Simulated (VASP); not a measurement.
# Cu2O (Cuprite) (Pn-3m) in VASP: notebook

One crystal, Cu2O (Cuprite), is run at these levels: RPBE, PBE; tasks: band structure.

Program: VASP 6.6.1. These are calculated values, not measurements. Logs are shortened: lines on timing, memory, paths and dates and some standing lists are left out, and cuts for length are marked.

**What was measured.**

From “Importance of surface oxygen vacancies for ultrafast hot carrier relaxation and transport in Cu2O”, 2021, arxiv:2103.03167, for a bulk crystal of Cu2O: band gap 2.17 eV (direct).

The results are compared with them further down.

### Step 1. Starting point

Symmetry: Pn-3m, No. 224, cubic system. The conventional cell has a = 4.260 Å, b = 4.260 Å, c = 4.260 Å, α = 90.00°, β = 90.00°, γ = 90.00°. Cu (site symmetry -3m) has 2 O at 1.84 Å as nearest neighbours. Around O (site symmetry -43m) lie 4 Cu at 1.84 Å.

### Step 2. Band structure, RPBE

File POSCAR:

```
Cu2O
1.0
    4.2600000000      0.0000000000      0.0000000000
    0.0000000000      4.2600000000      0.0000000000
    0.0000000000      0.0000000000      4.2600000000
Cu O
4 2
Direct
    0.7500000000      0.2500000000      0.7500000000
    0.7500000000      0.7500000000      0.2500000000
    0.2500000000      0.7500000000      0.7500000000
    0.2500000000      0.2500000000      0.2500000000
    0.5000000000      0.5000000000      0.5000000000
    0.0000000000      0.0000000000      0.0000000000
```

File INCAR.step1:

```
SYSTEM = Cu2O
ALGO = Normal ; EDIFF = 1E-6
ENCUT = 520 ; GGA = RP
ISIF = 2 ; ISMEAR = -1
LASPH = .True. ; LCHARG = .True.
LMAXMIX = 4 ; LREAL = .False.
LWAVE = .False. ; NELM = 80
PREC = Accurate ; SIGMA = 0.05
```

File KPOINTS.step1:

```
k-points
0
Gamma
  6 6 6
  0 0 0
```

File INCAR.step2:

```
SYSTEM = Cu2O
ALGO = Normal ; EDIFF = 1E-6
ENCUT = 520 ; GGA = RP
ICHARG = 11 ; ISIF = 2
ISMEAR = 0 ; LASPH = .True.
LCHARG = .False. ; LMAXMIX = 4
LREAL = .False. ; LWAVE = .False.
NELM = 80 ; PREC = Accurate
SIGMA = 0.05
```

File KPOINTS.step2:

```
path GXMGRX,MR
20
line-mode
reciprocal
 0.0000000000  0.0000000000  0.0000000000  G
 0.0000000000  0.5000000000  0.0000000000  X

 0.0000000000  0.5000000000  0.0000000000  X
 0.5000000000  0.5000000000  0.0000000000  M

 0.5000000000  0.5000000000  0.0000000000  M
 0.0000000000  0.0000000000  0.0000000000  G

 0.0000000000  0.0000000000  0.0000000000  G
 0.5000000000  0.5000000000  0.5000000000  R

 0.5000000000  0.5000000000  0.5000000000  R
 0.0000000000  0.5000000000  0.0000000000  X

 0.5000000000  0.5000000000  0.0000000000  M
 0.5000000000  0.5000000000  0.5000000000  R
```

Potentials or basis: VASP PAW PBE potentials, release 64 (Cu, O).

Launch:

```sh
$ cat potpaw_PBE.64/Cu/POTCAR potpaw_PBE.64/O/POTCAR > POTCAR
$ cp INCAR.step1 INCAR
$ cp KPOINTS.step1 KPOINTS
$ mpirun -np 1 vasp_std > vasp.out
$ cp INCAR.step2 INCAR
$ cp KPOINTS.step2 KPOINTS
$ mpirun -np 1 vasp_std > vasp.out
```

OUTCAR:

```text
SYSTEM = Cu2O
   EDIFF = 1E-6
   ENCUT = 520
   GGA = RP
   ICHARG = 11
   ISIF = 2
   ISMEAR = 0
   LASPH = .True.
   LREAL = .False.
   NELM = 80
   PREC = Accurate

 ion  position               nearest neighbor table
   1  0.750  0.250  0.750-   5 1.84   6 1.84
   2  0.750  0.750  0.250-   5 1.84   6 1.84
   3  0.250  0.750  0.750-   5 1.84   6 1.84
   4  0.250  0.250  0.250-   5 1.84   6 1.84
   5  0.500  0.500  0.500-   1 1.84   2 1.84   3 1.84   4 1.84
   6  0.000  0.000  0.000-   1 1.84   2 1.84   3 1.84   4 1.84

  LATTYP: Found a simple cubic cell.
 ALAT       =     4.2600000000

  Lattice vectors:

 A1 = (   4.2600000000,   0.0000000000,   0.0000000000)
 A2 = (   0.0000000000,   4.2600000000,   0.0000000000)
 A3 = (   0.0000000000,   0.0000000000,   4.2600000000)

Analysis of symmetry for initial positions (statically):
=====================================================================
 Subroutine PRICEL returns:
 Original cell was already a primitive cell.

 Routine SETGRP: Setting up the symmetry group for a
 simple cubic supercell.

 Subroutine GETGRP returns: Found 48 space group operations
 (whereof 24 operations were pure point group operations)
 out of a pool of 48 trial point group operations.

The static configuration has the point symmetry T_d .
 The point group associated with its full space group is O_h .

Analysis of symmetry for dynamics (positions and initial velocities):
=====================================================================
 Subroutine PRICEL returns:
 Original cell was already a primitive cell.

 Routine SETGRP: Setting up the symmetry group for a
 simple cubic supercell.

 Subroutine GETGRP returns: Found 48 space group operations
 (whereof 24 operations were pure point group operations)
 out of a pool of 48 trial point group operations.

The dynamic configuration has the point symmetry T_d .
 The point group associated with its full space group is O_h .

 Subroutine INISYM returns: Found 48 space group operations
 (whereof 24 operations are pure point group operations),
 and found     1 'primitive' translations

----------------------------------------------------------------------------------------

                                     Primitive cell

  volume of cell :      77.3088

  direct lattice vectors                    reciprocal lattice vectors
     4.260000000  0.000000000  0.000000000     0.234741784  0.000000000  0.000000000
     0.000000000  4.260000000  0.000000000     0.000000000  0.234741784  0.000000000
     0.000000000  0.000000000  4.260000000     0.000000000  0.000000000  0.234741784

  length of vectors
     4.260000000  4.260000000  4.260000000     0.234741784  0.234741784  0.234741784

  position of ions in fractional coordinates (direct lattice)
     0.750000000  0.250000000  0.750000000
     0.750000000  0.750000000  0.250000000
     0.250000000  0.750000000  0.750000000
     0.250000000  0.250000000  0.250000000
     0.500000000  0.500000000  0.500000000
     0.000000000  0.000000000  0.000000000

  ion indices of the primitive-cell ions
   primitive index   ion index
                 1           1
                 2           2
                 3           3
                 4           4
                 5           5
                 6           6

----------------------------------------------------------------------------------------

 KPOINTS: path GXMGRX,MR

Interpolating k-points between supplied coordinates.

 Line segments in fractional coordinates (reciprocal lattice):
    0.000000  0.000000  0.000000  ...  0.000000  0.500000  0.000000
    0.000000  0.500000  0.000000  ...  0.500000  0.500000  0.000000
    0.500000  0.500000  0.000000  ...  0.000000  0.000000  0.000000
    0.000000  0.000000  0.000000  ...  0.500000  0.500000  0.500000
    0.500000  0.500000  0.500000  ...  0.000000  0.500000  0.000000
    0.500000  0.500000  0.000000  ...  0.500000  0.500000  0.500000

 Generated    20 points on each line segment, for a total of    120 k-points:

 Following reciprocal coordinates:
            Coordinates               Weight
  0.000000  0.000000  0.000000      0.008333
  0.000000  0.026316  0.000000      0.008333
  0.000000  0.052632  0.000000      0.008333
  0.000000  0.078947  0.000000      0.008333
  0.000000  0.105263  0.000000      0.008333
  0.000000  0.131579  0.000000      0.008333
[... 16 lines left out ...]
  0.052632  0.500000  0.000000      0.008333
  0.078947  0.500000  0.000000      0.008333
 [... further k-points ...]
   k-points           NKPTS =    120   k-points in BZ     NKDIM =    120   number of bands    NBANDS=     33
   number of dos      NEDOS =    301   number of ions     NIONS =      6
   total plane-waves  NPLWV =  32768
   dimension x,y,z NGX =    32 NGY =   32 NGZ =   32
   dimension x,y,z NGXF=    64 NGYF=   64 NGZF=   64
   ions per type =               4   2
   NGX,Y,Z   is equivalent  to a cutoff of  12.49, 12.49, 12.49 a.u.
   NGXF,Y,Z  is equivalent  to a cutoff of  24.98, 24.98, 24.98 a.u.
 SYSTEM =  Cu2O
   PREC   = accura    normal or accurate (medium, high low for compatibility)
   ISTART =      0    job   : 0-new  1-cont  2-samecut
   ICHARG =     11    charge: 1-file 2-atom 10-const
   ISPIN  =      1    spin polarized calculation?
   LNONCOLLINEAR =      F non collinear calculations
   LSORBIT =      F    spin-orbit coupling
   LASPH  =      T    aspherical Exc in radial PAW
   ENCUT  =  520.0 eV  38.22 Ry    6.18 a.u.   7.92  7.92  7.92*2*pi/ulx,y,z
   NELM   =     80;   NELMIN=  2; NELMDL=  0     # of ELM steps
   EDIFF  = 0.1E-05   stopping-criterion for ELM
   LREAL  =      F    real-space projection
   EDIFFG = 0.1E-04   stopping-criterion for IOM
   NSW    =      0    number of steps for IOM
   IBRION =     -1    ionic relax: 0-MD 1-quasi-New 2-CG
   NFREE  =      0    steps in history (QN), initial steepest desc. (CG)
   ISIF   =      2    stress and relaxation
   ISYM   =      2    0-nonsym 1-usesym 2-fastsym
   POTIM  = 0.5000    time-step for ionic-motion
   TEBEG  =    0.0;   TEEND  =   0.0 temperature during run
   PSTRESS=    0.0 pullay stress
   NELECT =      56.0000    total number of electrons
   NUPDOWN=      -1.0000    fix difference up-down
   EMIN   =  10.00;   EMAX   =-10.00  energy-range for DOS
   EFERMI =   0.00;   METHOD = LEGACY
   ISMEAR =     0;   SIGMA  =   0.05  broadening in eV -4-tet -1-fermi 0-gaus
   EFERMI_NEDOS =   21; number of points for ismear=-14 and -15
   IALGO  =     38    algorithm
   IMIX   =      4    mixing-type and parameters
     AMIX     =   0.40;   BMIX     =  1.00
     AMIX_MAG =   1.60;   BMIX_MAG =  1.00
  volume/ion in A,a.u.               =      12.88        86.95
  Fermi-wavevector in a.u.,A,eV,Ry     =   1.470261  2.778391 29.411289  2.161669
  Thomas-Fermi vector in A             =   2.585540
   LORBIT       =      0    0 simple, 1 ext, 2 COOP (PROOUT), +10 PAW based schemes
   GGA     = RP    functional components
   LHFCALC =     F    Hartree Fock is set to
   AEXX    =    0.0000 exact exchange contribution
   IVDW    =     0    specifies the selected vdW correction
   LEPSILON=     F    determine dielectric tensor
   LRPA    =     F    only Hartree local field effects (RPA)
 non-spin polarized calculation
 Gauss-broadening in eV      SIGMA  =   0.05
  energy-cutoff  :      520.00
  volume of cell :       77.31
 maximum number of plane-waves:      2103
 NGX is ok and might be reduce to    32

 number of electron      56.0000098 magnetization

 Free energy of the ion-electron system (eV)
  ---------------------------------------------------
  ext. energy  EPLUGINS =         0.00000000
  ---------------------------------------------------
  free energy    TOTEN  =       -24.08469276 eV

  energy without entropy =      -24.08469276  energy(sigma->0) =      -24.08469276

 E-fermi :   5.2397     XC(G=0): -10.8612

 val. band max:        4.9581656998   @ k =   0.0000   0.0000   0.0000
 cond. band min:       5.4999175583   @ k =   0.0000   0.0000   0.0000
 fundamental gap:      0.5417518585
 Fermi energy:         5.2396776537

 k-point     1 :       0.0000    0.0000    0.0000
  band No.  band energies     occupation
      1     -15.3105      2.00000
      2     -14.5843      2.00000
      3      -2.2867      2.00000
      4      -2.2867      2.00000
      5      -2.2867      2.00000
      6       0.1039      2.00000
[... 25 lines left out ...]
     32      12.9522      0.00000
     33      12.9525      0.00000

 k-point     2 :       0.0000    0.0263    0.0000
  band No.  band energies     occupation
      1     -15.3092      2.00000
      2     -14.5855      2.00000
      3      -2.2850      2.00000
      4      -2.2841      2.00000
      5      -2.2841      2.00000
      6       0.0401      2.00000
[... 25 lines left out ...]
     32      12.9429      0.00000
     33      12.9495      0.00000

 k-point     3 :       0.0000    0.0526    0.0000
  band No.  band energies     occupation
      1     -15.3054      2.00000
      2     -14.5892      2.00000
      3      -2.2799      2.00000
      4      -2.2763      2.00000
      5      -2.2763      2.00000
      6      -0.0432      2.00000
[... 25 lines left out ...]
     32      12.8829      0.00000
     33      12.9384      0.00000

 k-point     4 :       0.0000    0.0789    0.0000
  band No.  band energies     occupation
      1     -15.2990      2.00000
      2     -14.5952      2.00000
      3      -2.2714      2.00000
      4      -2.2634      2.00000
      5      -2.2634      2.00000
      6      -0.1316      2.00000
[... 25 lines left out ...]
     32      12.8151      0.00000
     33      12.9395      0.00000

 k-point     5 :       0.0000    0.1053    0.0000
  band No.  band energies     occupation
      1     -15.2903      2.00000
      2     -14.6035      2.00000
      3      -2.2595      2.00000
      4      -2.2454      2.00000
      5      -2.2454      2.00000
      6      -0.2240      2.00000
[... 604 lines left out ...]
 k-point    22 :       0.0263    0.5000    0.0000
  band No.  band energies     occupation
      1     -14.9437      2.00000
      2     -14.9437      2.00000
      3      -1.7108      2.00000
      4      -1.7108      2.00000
      5      -1.5879      2.00000
      6      -1.5879      2.00000
[... 25 lines left out ...]
     32       9.2047      0.00000
     33      12.5018      0.00000

 k-point    23 :       0.0526    0.5000    0.0000
  band No.  band energies     occupation
      1     -14.9433      2.00000
      2     -14.9433      2.00000
      3      -1.7663      2.00000
      4      -1.7663      2.00000
      5      -1.5393      2.00000
      6      -1.5393      2.00000
[... 25 lines left out ...]
     32       9.1872      0.00000
     33      12.4528      0.00000

 k-point    24 :       0.0789    0.5000    0.0000
  band No.  band energies     occupation
      1     -14.9425      2.00000
      2     -14.9425      2.00000
      3      -1.8243      2.00000
      4      -1.8243      2.00000
      5      -1.4929      2.00000
      6      -1.4929      2.00000
[... 25 lines left out ...]
     32       9.1592      0.00000
     33      12.4267      0.00000

 [... further k-points ...]

------------------------ aborting loop because EDIFF is reached ----------------------------------------

  FORCE on cell =-STRESS in cart. coord.  units (eV):
  Direction    XX          YY          ZZ          XY          YZ          ZX
  --------------------------------------------------------------------------------------
  -------------------------------------------------------------------------------------
  Total       19.9875484     19.9875484     19.9875484      0.0000000      0.0000000      0.0000000
  in kB      414.2297757    414.2297757    414.2297757      0.0000000      0.0000000      0.0000000
  external PRESSURE =     414.2297757 kB  Pullay stress =       0.0000000 kB

 VOLUME and BASIS-vectors are now :
 -----------------------------------------------------------------------------
  energy-cutoff  :      520.00
  volume of cell :       77.31
      direct lattice vectors                 reciprocal lattice vectors
     4.260000000  0.000000000  0.000000000     0.234741784  0.000000000  0.000000000
     0.000000000  4.260000000  0.000000000     0.000000000  0.234741784  0.000000000
     0.000000000  0.000000000  4.260000000     0.000000000  0.000000000  0.234741784

 POSITION                                       TOTAL-FORCE (eV/Angst)
 -----------------------------------------------------------------------------------
      3.19500      1.06500      3.19500        -0.000000      0.000000      0.000000
      3.19500      3.19500      1.06500         0.000000     -0.000000      0.000000
      1.06500      3.19500      3.19500        -0.000000      0.000000      0.000000
      1.06500      1.06500      1.06500        -0.000000      0.000000     -0.000000
      2.13000      2.13000      2.13000        -0.000000     -0.000000     -0.000000
      0.00000      0.00000      0.00000        -0.000000     -0.000000     -0.000000
 -----------------------------------------------------------------------------------
    total drift:                               -0.000000      0.000000      0.000000

  FREE ENERGIE OF THE ION-ELECTRON SYSTEM (eV)
  ---------------------------------------------------
  free  energy   TOTEN  =       -24.0846927557 eV

  energy  without entropy=      -24.0846927557  energy(sigma->0) =      -24.08469276
```

It took 2.3 min on 1 thread of Intel Xeon Platinum 8559C (Emerald Rapids), shared host; peak memory 0.33 GiB.

What came out:

```
Band gap on the k mesh  : 0.54 eV, direct
Band gap along the path : 0.54 eV, direct
```

Levels at the corners of the path, in eV from the valence-band top:
```csv
point,band 25,band 26,band 27,band 28,band 29,band 30,band 31,band 32
Γ,-1.59,0.00,0.00,0.00,0.54,1.26,1.26,7.99
X,-1.20,-1.20,-0.39,-0.39,2.27,2.27,4.25,4.25
X,-1.20,-1.20,-0.39,-0.39,2.27,2.27,4.25,4.25
M,-1.22,-1.22,-0.65,-0.65,1.94,1.94,3.87,3.87
M,-1.22,-1.22,-0.65,-0.65,1.94,1.94,3.87,3.87
Γ,-1.59,0.00,0.00,0.00,0.54,1.26,1.26,7.99
Γ,-1.59,0.00,0.00,0.00,0.54,1.26,1.26,7.99
R,-0.99,-0.57,-0.57,-0.57,2.48,2.48,2.48,4.92
R,-0.99,-0.57,-0.57,-0.57,2.48,2.48,2.48,4.92
X,-1.20,-1.20,-0.39,-0.39,2.27,2.27,4.25,4.25
M,-1.22,-1.22,-0.65,-0.65,1.94,1.94,3.87,3.87
R,-0.99,-0.57,-0.57,-0.57,2.48,2.48,2.48,4.92
```

Caveat: the log is that of the step along the path at fixed density, whose energy, stress, charges and moments have no meaning; the PAW data sets were made with another functional, which shifts forces and pressure a little.

(Part 1 of 3 ends here.)
